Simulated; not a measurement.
# KBH4: checks on the settings of a gradient run, part 2 of 2

More tests of how the quadrupolar parameters of KBH4 respond to changes of cell, atoms or settings. The cell is a structure deposited in the COD. Its positions were relaxed in an earlier run. Planned: a check of symmetry; a check of ecutwfc with width.

DFT, PBE, plane-wave PAW, default files, scalar-relativistic, as far as a step names no other. The steps go on from the part before.

### 3 Trying other settings (basis.ecutwfc = 500 eV, scf.occupations.width = 0.15)

Input file input.yaml:

```yaml
crystal:
  lattice:
    - [4.6836, 0.0, 0.0]
    - [0.0, 4.6836, 0.0]
    - [0.0, 0.0, 6.5707]
  atoms:
    - { symbol: K, position: [0.0, 0.0, 0.0] }
    - { symbol: K, position: [0.5, 0.5, 0.5] }
    - { symbol: B, position: [0.0, 0.0, 0.5] }
    - { symbol: B, position: [0.5, 0.5, 0.0] }
    - { symbol: H, position: [0.5, 0.285736513, 0.8922263728] }
    - { symbol: H, position: [0.214263487, 0.0, 0.3922263728] }
    - { symbol: H, position: [0.5, 0.714263487, 0.8922263728] }
    - { symbol: H, position: [0.785736513, 0.0, 0.3922263728] }
    - { symbol: H, position: [0.0, 0.214263487, 0.6077736272] }
    - { symbol: H, position: [0.714263487, 0.5, 0.1077736272] }
    - { symbol: H, position: [0.0, 0.785736513, 0.6077736272] }
    - { symbol: H, position: [0.285736513, 0.5, 0.1077736272] }
kpoints:
  mp_grid: { grid: [6, 6, 4] }
scf:
  occupations: { method: fermi_dirac, width: 0.15 }
hamiltonian:
  xc: pbe
  pseudopotentials: { kind: paw }
output:
  forces: true
  stress: true
  populations: true
  efg:
    quadrupole_moments_barn: { K: 0.0603, B: 0.04059, H: 0.00285783 }
    contact_densities: true
  write_density: true
  write_potential: true
  elf: true
  volumetric_format: npy
basis:
  ecutwfc: "500 eV"
```

Run with:

```sh
> dft run input.yaml --threads 1 --pin off --max-ram 2560MiB --backend cpu --events-out ev --progress --plain --runs-dir out
```

The log of the run:

```text
Warning: RAYON_NUM_THREADS=1 ignored (pool sized by the plan → 1); use --threads N
band count auto-derived: 29 (N_el = 32.0; filled up to band 16; 28 by the electrons, moments and atoms)
Engine: dft, x86_64-unknown-linux-gnu
Pseudopotentials: kind: paw
Pseudopotential: K, paw, valence charge 9, recommended cutoff 420 eV (normal), K.paw
Pseudopotential: B, paw, valence charge 3, recommended cutoff 420 eV (normal), B.paw
Pseudopotential: H, paw, valence charge 1, recommended cutoff 420 eV (normal), H.paw
Functional definition: PBE
  parameter kappa = 0.804
  parameter beta = 0.06672455060314922
  exchange = pbe_x(kappa = kappa, mu = beta*pi^2/3)
  correlation = pbe_c(beta = beta)
Crystal: 12 atoms, lattice volume = 144.136 Å³
Basis set: ecut = 500 eV, 3631 PW (Γ), exchange–correlation on 72×72×96 points (8 copies of the dense FFT grid, shifted against one another)
Bands: 29, of which v1, the nominal top of the filled ones, is band 16 counted from 1 (15 counted from 0)
Symmetry: 16 space group operations
Space group: P42/nmc (ITA 137), of the structure as read, at distance tolerance 5.2e-5 Å
k-points: 30 of 144
Non-local potential: K, projectors of the file, l = 0: 3, l = 1: 2, l = 2: 2
Non-local potential: B, projectors of the file, l = 0: 2, l = 1: 2, l = 2: 1
Non-local potential: H, projectors of the file, l = 0: 2, l = 1: 1
PAW form: soft (Blöchl's): semilocal exchange-correlation on the pseudo side does not see the compensation charge
PAW one-centre angular grid: K, 110 points (default); XC on 64 Gauss nodes
PAW one-centre angular grid: B, 110 points (default); XC on 64 Gauss nodes
PAW one-centre angular grid: H, 110 points (default); XC on 64 Gauss nodes
Initial density: superposition of atomic densities (neutral atoms: chi_scale 0, normalization atom), corrected by the library's trained network
Initial wavefunctions: pseudopotential atomic-orbital guess
Functional: x = pbe(κ = 0.804, μ = 0.2195149727645171), c = pbe(β = 0.06672455060314922)
SCF iter   1: F=—  HF=-3519.169986 eV  |F-HF|=—  |Δ(HF+E_count)|=         —  Δρ=6.18e-4  dr2=1.88e-4  ethr=1.77e-3  ⟨swp⟩=8.7  Hψ=5127  notcnv=0
preconditioner: auto → Resta (q_TF=auto, 2.123 Å⁻¹)  ε∞=2.2  [insulator: Δε(μ)=6.099 eV  Ē_g=15.010 eV  σ=0.150 eV  W_gap=1.00  n_scr=20 (ndim 8)  ℏωp=16.4 eV  f_vac=0.040  D(μ)=0.00/eV (n_scr^D=0)  ε∞_Penn≈2.2]
SCF iter   2: F=—  HF=-3519.170745 eV  |F-HF|=—  |Δ(HF+E_count)|=   7.59e-4  Δρ=3.34e-4  dr2=5.77e-5  ethr=5.87e-7  ⟨swp⟩=2.0  Hψ=1573  notcnv=0
SCF iter   3: F=—  HF=-3519.171120 eV  |F-HF|=—  |Δ(HF+E_count)|=   3.75e-4  Δρ=7.18e-5  dr2=5.95e-6  ethr=1.80e-7  ⟨swp⟩=2.0  Hψ=1117  notcnv=0
SCF iter   4: F=—  HF=-3519.171121 eV  |F-HF|=—  |Δ(HF+E_count)|=   6.92e-7  Δρ=2.11e-5  dr2=4.54e-7  ethr=1.86e-8  ⟨swp⟩=2.7  Hψ=1270  notcnv=0
iter 5 did not close the SCF: its close was put off for the readings that it lacked (scf_convergence_deferred on its scf_iter line)
SCF iter   5: F=-3519.171122 eV  HF=-3519.171122 eV  |F-HF|=3.43e-8  |Δ(HF+E_count)|=   9.55e-7  Δρ=3.40e-6  dr2=1.67e-8  ethr=1.42e-9  ⟨swp⟩=2.0  Hψ=1111  notcnv=0
SCF iter   6: F=-3519.171122 eV  HF=-3519.171122 eV  |F-HF|=3.41e-10  |Δ(HF+E_count)|=   3.80e-8  Δρ=6.59e-7  dr2=4.71e-10  ethr=5.23e-11  ⟨swp⟩=10.0  Hψ=5290  notcnv=0
SCF 1 converged in 6 iterations: F = -3519.171122 eV  dr2 = 4.71e-10
SCF converged after 6 iterations
Free energy (F): -3519.171122 eV
Harris-Foulkes:  -3519.171122 eV  (|F-HF|=3.41e-10)
Internal energy: -3519.171122 eV  (E = F + TS)
E sigma→0 (E₀):  -3519.171122 eV
Fermi energy:    2.240478 eV
--- Per-component energies (eV) ---
  E_band       = -295.235051
  E_kinetic    = 719.830942
  E_local      = -1501.402791  (includes V_loc(G=0)·N_el)
  E_nonlocal   = 60.977575
  E_hartree    = 497.731163
  E_xc         = -408.746335
  E_vxc        = -501.415832  (∫ρ·V_xc dr)
  E_paw        = -1725.449011  (= ΣΔE_a)
  E_vpaw       = -68.682854  (= ΣTr[D̂ρ^β])
  E_aug_tail   = -0.004002  (compensation charges beyond the density's cutoff)
  E_ewald      = -1162.108664
  E_smearing   = -0.000000  (= −TS)
  E_closure    = 0.000000  (closes the sum)
  Σ components = -3519.171122   (vs F -3519.171122, Δ=0.00e0)
--- Forces (eV/Å), atoms counted from 1 ---
  atom   1  K      0.00000000     0.00000000    -0.00000000
  atom   2  K     -0.00000000     0.00000000     0.00000000
  atom   3  B      0.00000000     0.00000000     0.00000000
  atom   4  B     -0.00000000     0.00000000    -0.00000000
  atom   5  H     -0.00000000    -0.00350202    -0.00217290
  atom   6  H      0.00350202    -0.00000000    -0.00217290
  atom   7  H      0.00000000     0.00350202    -0.00217290
  atom   8  H     -0.00350202     0.00000000    -0.00217290
  atom   9  H      0.00000000     0.00350202     0.00217290
  atom  10  H      0.00350202     0.00000000     0.00217290
  atom  11  H     -0.00000000    -0.00350202     0.00217290
  atom  12  H     -0.00350202     0.00000000     0.00217290
  max |Σ_I F_I| component: 1.73e-18 eV/Å
--- Stress (GPa, compression-positive) ---
        0.681859       0.000000      -0.000000
        0.000000       0.681859       0.000000
       -0.000000       0.000000       0.718197
  P = ⅓ Tr σ = 0.6940 GPa (6.940 kbar)
--- PAW observables at the nuclei: V_zz in 10²¹ V/m², potentials from the cell's mean, atoms counted from 1 ---
  atom   1  K  V_zz =    -0.154595   η = 0.0000   by run symmetry: allowed   C_q = -0.2254 MHz
            electrostatic potential = -2060.559337 V   contact ρ = 34766.709532 e/Å³
  atom   2  K  V_zz =    -0.154595   η = 0.0000   by run symmetry: allowed   C_q = -0.2254 MHz
            electrostatic potential = -2060.559337 V   contact ρ = 34766.709532 e/Å³
  atom   3  B  V_zz =    +0.001267   η = 0.0000   by run symmetry: allowed   C_q = +0.0012 MHz
            electrostatic potential = -319.834731 V   contact ρ = 486.014493 e/Å³
  atom   4  B  V_zz =    +0.001267   η = 0.0000   by run symmetry: allowed   C_q = +0.0012 MHz
            electrostatic potential = -319.834731 V   contact ρ = 486.014493 e/Å³
  atom   5  H  V_zz =    +1.748056   η = 0.0025   by run symmetry: allowed   C_q = +0.1208 MHz
            electrostatic potential = -37.954266 V   contact ρ = 3.161894 e/Å³
  atom   6  H  V_zz =    +1.748056   η = 0.0025   by run symmetry: allowed   C_q = +0.1208 MHz
            electrostatic potential = -37.954266 V   contact ρ = 3.161894 e/Å³
  atom   7  H  V_zz =    +1.748056   η = 0.0025   by run symmetry: allowed   C_q = +0.1208 MHz
            electrostatic potential = -37.954266 V   contact ρ = 3.161894 e/Å³
  atom   8  H  V_zz =    +1.748056   η = 0.0025   by run symmetry: allowed   C_q = +0.1208 MHz
            electrostatic potential = -37.954266 V   contact ρ = 3.161894 e/Å³
  atom   9  H  V_zz =    +1.748056   η = 0.0025   by run symmetry: allowed   C_q = +0.1208 MHz
            electrostatic potential = -37.954266 V   contact ρ = 3.161894 e/Å³
  atom  10  H  V_zz =    +1.748056   η = 0.0025   by run symmetry: allowed   C_q = +0.1208 MHz
            electrostatic potential = -37.954266 V   contact ρ = 3.161894 e/Å³
  atom  11  H  V_zz =    +1.748056   η = 0.0025   by run symmetry: allowed   C_q = +0.1208 MHz
            electrostatic potential = -37.954266 V   contact ρ = 3.161894 e/Å³
  atom  12  H  V_zz =    +1.748056   η = 0.0025   by run symmetry: allowed   C_q = +0.1208 MHz
            electrostatic potential = -37.954266 V   contact ρ = 3.161894 e/Å³
--- Band table (eV; the first three rows and the last of 30) ---
  k-point 0: bands = ["-28.0070", "-27.9997", "-11.5848", "-11.5225", "-11.5225", "-11.4817", "-11.4817", "-11.4800", "-6.9758", "-6.4492", "-2.0682", "-1.3774", "-1.3774", "-1.2463", "-0.9554", "-0.9554", "5.1969", "5.6402", "6.7989", "6.7989", "6.8147", "7.4622", "8.4423", "8.4890", "9.2591", "9.4999", "9.5118", "10.2685", "10.2869"]
  k-point 1: bands = ["-28.0059", "-28.0008", "-11.5762", "-11.5166", "-11.5166", "-11.5026", "-11.4874", "-11.4874", "-6.8665", "-6.4876", "-2.0409", "-1.4586", "-1.3676", "-1.3676", "-0.9823", "-0.9823", "5.1482", "6.1027", "6.2230", "7.1733", "7.1733", "7.4162", "8.5680", "8.8896", "9.3060", "9.3347", "9.8836", "9.8836", "10.3068"]
  k-point 2: bands = ["-28.0033", "-28.0033", "-11.5463", "-11.5463", "-11.5051", "-11.5051", "-11.4987", "-11.4987", "-6.6416", "-6.6416", "-1.8403", "-1.8403", "-1.3562", "-1.3562", "-1.0104", "-1.0104", "5.4918", "5.4918", "6.8234", "6.8234", "7.9472", "7.9472", "8.6705", "8.6705", "8.9045", "8.9045", "9.6007", "9.6007", "11.0940"]
  k-point 29: bands = ["-27.9999", "-27.9999", "-11.5524", "-11.5524", "-11.5524", "-11.5524", "-11.5322", "-11.5322", "-6.3414", "-6.3414", "-1.8173", "-1.8173", "-1.8173", "-1.8173", "-1.4868", "-1.4868", "6.7214", "6.7214", "6.7214", "6.7214", "8.1519", "8.1519", "9.6991", "9.6991", "10.2342", "10.2342", "10.3715", "10.3715", "10.8203"]
--- Löwdin populations: 12 sites ---
  site symbol       q [e]
     0      K      8.0895
     1      K      8.0895
     2      B      3.7345
     3      B      3.7345
     4      H      1.0298
     5      H      1.0298
     6      H      1.0298
     7      H      1.0298
     8      H      1.0298
     9      H      1.0298
    10      H      1.0298
    11      H      1.0298
  spilling = 0.003558 (of n_electrons = 32.000000)
```

It took 10 s on 1 thread of an x86-64 CPU, shared host; peak memory 0.53 GiB.

The run ends with gap on the mesh 6.10 eV, largest force 0.004 eV/Å, pressure 0.7 GPa.

Beside the values of step 1 (V_zz in 10²¹ V/m²):

```
site       atoms  V_zz, PBE relaxed  V_zz, new settings  η, PBE relaxed  η, new settings
   K        1, 2              -0.16               -0.15            0.00             0.00
   B        3, 4              <0.01               <0.01               –                –
   H  5, 6, 7, …               1.75                1.75            0.00             0.00
```

The sizes of the gradients above 0.15 moved by 0.4 % at H (1.755 to 1.748). The free energy moved by -1.3 meV/atom.

Density in a lattice plane of the grid's cell (edges 4.68 and 6.57 Å, at 0.000 of the third edge), which holds K and B and H.

Ten even steps from ' ' (0.01 e/Å³) to '@' (4.10 e/Å³):
```
@@%%++::                      ::++%%
++==::                          ::==
..                                  
                                    
                                    
                                    
                                    
....                              ..
......                          ....
  ........                  ........
....::::::..              ..::::::..
....::--==::              ::==--::..
    ..::::..              ..::::..  
                                    
                                    
                                    
..                                  
++==::                          ::==
@@%%++::                      ::++%%
@@@@##--                      --##@@
```
Columns run along the first of these edges and rows up along the second, over one cell in 18 and 20 even steps from the bottom left corner. Atoms in the plane (fractional): K at (0.00, 0.00), B at (0.00, 0.50), H at (0.21, 0.39), H at (0.79, 0.39).

ELF in the same plane.

Ten even steps from '0' (0.00) to '9' (1.00):
```
788851000000015888
888730000000003788
765200000000000256
100000000000000000
000000000000000000
332100000000000123
544210000000001244
444321100000112344
013444310001344431
004788851015888740
048999971017999984
479999982028999997
579999972027999997
358999961016999985
012456520002565421
100000000000000000
764200000000000246
888730000000003788
788861000000016888
568862000000026886
```
Columns run along the first of these edges and rows up along the second, over one cell in 18 and 20 even steps from the bottom left corner. Atoms in the plane (fractional): K at (0.00, 0.00), B at (0.00, 0.50), H at (0.21, 0.39), H at (0.79, 0.39).

Both are smooth fields of the valence electrons: close to the nuclei they are not physical.

Outside the cores ELF peaks at 1.00 at H.

### 4 What came out

This closing draws on all 2 parts.

| quantity | value |
| --- | --- |
| state (step 1) | gap on the mesh 6.10 eV, largest force 0.004 eV/Å, pressure 0.7 GPa |
| V_zz by site, step 1 (10²¹ V/m²) | K -0.16, B <0.01, H 1.75 |
| largest C_Q in size, step 1 | 0.226 MHz, ³⁹K at K |
| step 2 (crystal.symmetry = detect: false) against step 1 | less than 0.1 % at any site |
| step 3 (basis.ecutwfc = 500 eV, scf.occupations.width = 0.15) against step 1 | 0.4 % at H (1.755 to 1.748) |

What this shows: Site H (1 B at 1.23 Å) carries the largest gradient. The lattice is static: at room temperature BH₄ may turn and average the couplings of its hydrogen.

These are semilocal Kohn-Sham gaps, which aren't the measured quantity. Such gaps usually fall short of the measured ones.
